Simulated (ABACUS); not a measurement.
# Ti3AlN (Pm-3m) in ABACUS: equation of state, part 2 of 2

ABACUS 3.10.1. Earlier steps stand in the parts before.

### Step 3. Equation of state, PBE, 13.40 Å³/atom (volume scaled by 0.96)

Input file INPUT:

```
INPUT_PARAMETERS
suffix              Ti3AlN
calculation         scf
basis_type          pw
pseudo_dir          ./
symmetry            1
dft_functional      pbe
ecutwfc             84
pseudo_rcut         10
nspin               1
nbands              27
ks_solver           dav
smearing_method     fd
smearing_sigma      0.00367493
scf_thr             1e-08
scf_nmax            100
mixing_type         broyden
mixing_beta         0.7
cal_force           1
cal_stress          1
kpar                4
```

Input file STRU:

```
ATOMIC_SPECIES
Ti 47.8670 Ti.upf
Al 26.9815 Al.upf
N 14.0070 N.upf

LATTICE_CONSTANT
1.8897261246

LATTICE_VECTORS
4.0613665147 0.0000000000 0.0000000000
0.0000000000 4.0613665147 0.0000000000
0.0000000000 0.0000000000 4.0613665147

ATOMIC_POSITIONS
Direct

Ti
0.0
3
0.0000000000 0.5000000000 0.5000000000 1 1 1
0.5000000000 0.5000000000 0.0000000000 1 1 1
0.5000000000 0.0000000000 0.5000000000 1 1 1

Al
0.0
1
0.0000000000 0.0000000000 0.0000000000 1 1 1

N
0.0
1
0.5000000000 0.5000000000 0.5000000000 1 1 1
```

Input file KPT:

```
K_POINTS
0
Gamma
7 7 7 0 0 0
```

Potentials or basis: PseudoDojo NC SR 0.4.1 PBE standard, plane waves.

Launch:

```sh
OMP_NUM_THREADS=1 mpirun -np 4 abacus > log
```

running log:

```text
ABACUS v3.10.1

               Atomic-orbital Based Ab-initio Computation at UStc

 ------------------------------------------------------------------------------------

 READING GENERAL INFORMATION
                           global_out_dir = OUT.Ti3AlN/
                           global_in_card = INPUT
                               pseudo_dir = ./
                              orbital_dir =
                                    DSIZE = 4
                                    GSIZE = 1

 READING UNITCELL INFORMATION
                                    ntype = 3
                  lattice constant (Bohr) = 1.88973
              lattice constant (Angstrom) = 1

 READING ATOM TYPE 1
                               atom label = Ti
                      L=0, number of zeta = 1
                      L=1, number of zeta = 1
                      L=2, number of zeta = 1
             number of atom for this type = 3

 READING ATOM TYPE 2
                               atom label = Al
                      L=0, number of zeta = 1
                      L=1, number of zeta = 1
                      L=2, number of zeta = 1
             number of atom for this type = 1

 READING ATOM TYPE 3
                               atom label = N
                      L=0, number of zeta = 1
                      L=1, number of zeta = 1
                      L=2, number of zeta = 1
             number of atom for this type = 1

                        TOTAL ATOM NUMBER = 5
DIRECT COORDINATES
    atom                   x                   y                   z     mag                  vx                  vy                  vz
taud_Ti1            0.0000000000        0.5000000000        0.5000000000  0.0000        0.0000000000        0.0000000000        0.0000000000
[... 242 lines left out ...]
WARNING: norm of atomic wavefunction # 2 of atomic type Al is 0.998797, renormalized

 number of pseudo atomic orbitals for N is 2
WARNING: norm of atomic wavefunction # 2 of atomic type N is 0.999999, renormalized

 -------------------------------------------
 SELF-CONSISTENT
 -------------------------------------------
                                 init_chg = atomic

 PW ALGORITHM --------------- ION=   1  ELEC=   1--------------------------------

 Density error is 0.918122617819
                          Error Threshold = 0.01
----------------------------------------------------------
     Energy           Rydberg                 eV
----------------------------------------------------------
 E_KohnSham     -381.4100892352      -5189.3504882869
 E_Harris       -383.2000895879      -5213.7046925060
 E_Fermi        1.0420868757         14.1783193201
----------------------------------------------------------
[... 99 lines left out ...]
 Density error is 1.40498391437e-09
                          Error Threshold = 2.76721117449e-11
----------------------------------------------------------
     Energy           Rydberg                 eV
----------------------------------------------------------
 E_KohnSham     -381.8610643380      -5195.4863193409
 E_KS(sigma->0) -381.8598107944      -5195.4692640057
 E_Harris       -381.8607216129      -5195.4816563269
 E_band         -31.1655863302       -424.0295556022
 E_one_elec     -154.6520012341      -2104.1484238863
 E_Hartree      95.7434138305        1302.6559740673
 E_xc           -61.0696406065       -830.8950870612
 E_Ewald        -261.8803292408      -3563.0646717903
 E_entropy(-TS) -0.0025070871        -0.0341106704
 E_descf        0.0000000000         0.0000000000
 E_exx          0.0000000000         0.0000000000
 E_Fermi        1.0186612526         13.8595973670
----------------------------------------------------------

 charge density convergence is achieved
 final etot is -5195.4863193 eV
 EFERMI = 13.859597367 eV

 STATE ENERGY(eV) AND OCCUPATIONS    NSPIN == 1
 1/5 kpoint (Cartesian) = 0.0000 0.0000 0.0000 (5887 pws)
       1       -43.1456     0.00583090
       2       -42.9890     0.00583090
       3       -42.9890     0.00583090
       4       -19.6831     0.00583090
       5       -19.6831     0.00583090
       6       -19.6831     0.00583090
[... 135 lines left out ...]
      26        15.2822    3.07812e-14
      27        15.6936    8.21678e-18

------------------------------------------------------------------------------------------
 TOTAL-FORCE (eV/Angstrom)
------------------------------------------------------------------------------------------
                       Ti1         0.0000000000         0.0000000000         0.0000000000
                       Ti2         0.0000000000         0.0000000000         0.0000000000
                       Ti3         0.0000000000         0.0000000000         0.0000000000
                       Al1         0.0000000000         0.0000000000         0.0000000000
                        N1         0.0000000000         0.0000000000         0.0000000000
------------------------------------------------------------------------------------------

----------------------------------------------------------------
 TOTAL-STRESS (KBAR)
----------------------------------------------------------------
        85.8776375921         0.0000000000         0.0000000000
         0.0000000000        85.8776375921        -0.0000000000
         0.0000000000         0.0000000000        85.8776375921
----------------------------------------------------------------
 TOTAL-PRESSURE: 85.877638 KBAR

 --------------------------------------------
 !FINAL_ETOT_IS -5195.4863193409173618 eV
 --------------------------------------------
```

stdout:

```text
ABACUS v3.10.1

               Atomic-orbital Based Ab-initio Computation at UStc

%%%%%%%%%%%%%%%%%%%%%%%%%%%%%%%%%%%%%%%%%%%%%%%%%%%%%%%%%%%%%%%%%%%%%%%%%%%%%%%%%%%%%%%%%%%%%%%%%%%%%%%%%
 Warning: the number of valence electrons in pseudopotential > 4 for Ti: [Ar] 3d2 4s2
[... 37 lines left out ...]
 TOTAL-STRESS (KBAR)
----------------------------------------------------------------
        85.8776375921         0.0000000000         0.0000000000
         0.0000000000        85.8776375921        -0.0000000000
         0.0000000000         0.0000000000        85.8776375921
----------------------------------------------------------------
 TOTAL-PRESSURE: 85.877638 KBAR
```

Hardware: 4 MPI ranks of AMD EPYC 9R14 (Zen 4), shared host.

Results:

```
Free energy            : -5195.4863 eV
Pressure               : 8.6 GPa
Band gap on the k mesh : none (metal or under the smearing width)
```

Caveat: there are fewer bands than atomic start orbitals, so a level may be missed at k points of high symmetry.

### Step 4. Equation of state, PBE, 13.68 Å³/atom (volume scaled by 0.98)

INPUT is that of step 3.

Edit STRU of step 3 so:

```diff
@@ -9,5 +9,5 @@
 LATTICE_VECTORS
-4.0613665147 0.0000000000 0.0000000000
-0.0000000000 4.0613665147 0.0000000000
-0.0000000000 0.0000000000 4.0613665147
+4.0893768240 0.0000000000 0.0000000000
+0.0000000000 4.0893768240 0.0000000000
+0.0000000000 0.0000000000 4.0893768240
```

KPT is that of step 3.

Launch:

```sh
OMP_NUM_THREADS=1 mpirun -np 4 abacus > log
```

Hardware: 4 MPI ranks of AMD EPYC 9R14 (Zen 4), shared host.

The run converged. Its results:

```yaml
Free_energy: -5195.5440 eV
Pressure: 4.7 GPa
Band_gap_on_the_k_mesh: none (metal or under the smearing width)
```

Caveat: there are fewer bands than atomic start orbitals, so a level may be missed at k points of high symmetry.

### Step 5. Equation of state, PBE, 13.96 Å³/atom

INPUT is that of step 4.

Edit STRU of step 4 so:

```diff
@@ -9,5 +9,5 @@
 LATTICE_VECTORS
-4.0893768240 0.0000000000 0.0000000000
-0.0000000000 4.0893768240 0.0000000000
-0.0000000000 0.0000000000 4.0893768240
+4.1170085867 0.0000000000 0.0000000000
+0.0000000000 4.1170085867 0.0000000000
+0.0000000000 0.0000000000 4.1170085867
```

KPT is that of step 4.

Launch:

```sh
OMP_NUM_THREADS=1 mpirun -np 4 abacus > log
```

Hardware: 4 MPI ranks of AMD EPYC 9R14 (Zen 4), shared host.

The run converged. Its results:

```
Free energy            : -5195.5695 eV
Pressure               : 1.2 GPa
Band gap on the k mesh : none (metal or under the smearing width)
```

Caveat: there are fewer bands than atomic start orbitals, so a level may be missed at k points of high symmetry.

### Step 6. Equation of state, PBE, 14.24 Å³/atom (volume scaled by 1.02)

INPUT is that of step 5.

Edit STRU of step 5 so:

```diff
@@ -9,5 +9,5 @@
 LATTICE_VECTORS
-4.1170085867 0.0000000000 0.0000000000
-0.0000000000 4.1170085867 0.0000000000
-0.0000000000 0.0000000000 4.1170085867
+4.1442743388 0.0000000000 0.0000000000
+0.0000000000 4.1442743388 0.0000000000
+0.0000000000 0.0000000000 4.1442743388
```

KPT is that of step 5.

Potentials or basis: PseudoDojo NC SR 0.4.1 PBE standard, plane waves.

Launch:

```sh
OMP_NUM_THREADS=1 mpirun -np 4 abacus > log
```

Results (log left out):

* Free energy: -5195.5659 eV
* Pressure: -2.0 GPa
* Band gap on the k mesh: none (metal or under the smearing width)

Caveat: there are fewer bands than atomic start orbitals, so a level may be missed at k points of high symmetry.

### Step 7. Equation of state, PBE, 14.51 Å³/atom (volume scaled by 1.04)

INPUT is that of step 6.

Edit STRU of step 6 so:

```diff
@@ -9,5 +9,5 @@
 LATTICE_VECTORS
-4.1442743388 0.0000000000 0.0000000000
-0.0000000000 4.1442743388 0.0000000000
-0.0000000000 0.0000000000 4.1442743388
+4.1711859652 0.0000000000 0.0000000000
+0.0000000000 4.1711859652 0.0000000000
+0.0000000000 0.0000000000 4.1711859652
```

KPT is that of step 6.

Launch:

```sh
OMP_NUM_THREADS=1 mpirun -np 4 abacus > log
```

Hardware: 4 MPI ranks of AMD EPYC 9R14 (Zen 4), shared host.

Results (log left out):

```
Free energy            : -5195.5360 eV
Pressure               : -4.8 GPa
Band gap on the k mesh : none (metal or under the smearing width)
```

Caveat: there are fewer bands than atomic start orbitals, so a level may be missed at k points of high symmetry.

### Step 8. Equation of state, PBE, 14.79 Å³/atom (volume scaled by 1.06)

INPUT is that of step 7.

Edit STRU of step 7 so:

```diff
@@ -9,5 +9,5 @@
 LATTICE_VECTORS
-4.1711859652 0.0000000000 0.0000000000
-0.0000000000 4.1711859652 0.0000000000
-0.0000000000 0.0000000000 4.1711859652
+4.1977547450 0.0000000000 0.0000000000
+0.0000000000 4.1977547450 0.0000000000
+0.0000000000 0.0000000000 4.1977547450
```

KPT is that of step 7.

Launch:

```sh
OMP_NUM_THREADS=1 mpirun -np 4 abacus > log
```

Results (log left out):

```
Free energy            : -5195.4825 eV
Pressure               : -7.4 GPa
Band gap on the k mesh : none (metal or under the smearing width)
```

Caveat: there are fewer bands than atomic start orbitals, so a level may be missed at k points of high symmetry.

### Step 9. Equation of state, PBE

Potentials or basis: PseudoDojo NC SR 0.4.1 PBE standard, plane waves.

This step only gathers the single runs of the series.

What came out:

```
Equilibrium volume                      : 14.06 Å³/atom
Bulk modulus                            : 162 GPa
Pressure derivative of the bulk modulus : 4.1
```

Energy against volume, from the lowest point:
```
volume (Å³/atom)  energy (meV/atom)
          13.119              35.29
          13.398              16.63
          13.677               5.10
          13.956               0.00
          14.236               0.72
          14.515               6.68
          14.794              17.39
```
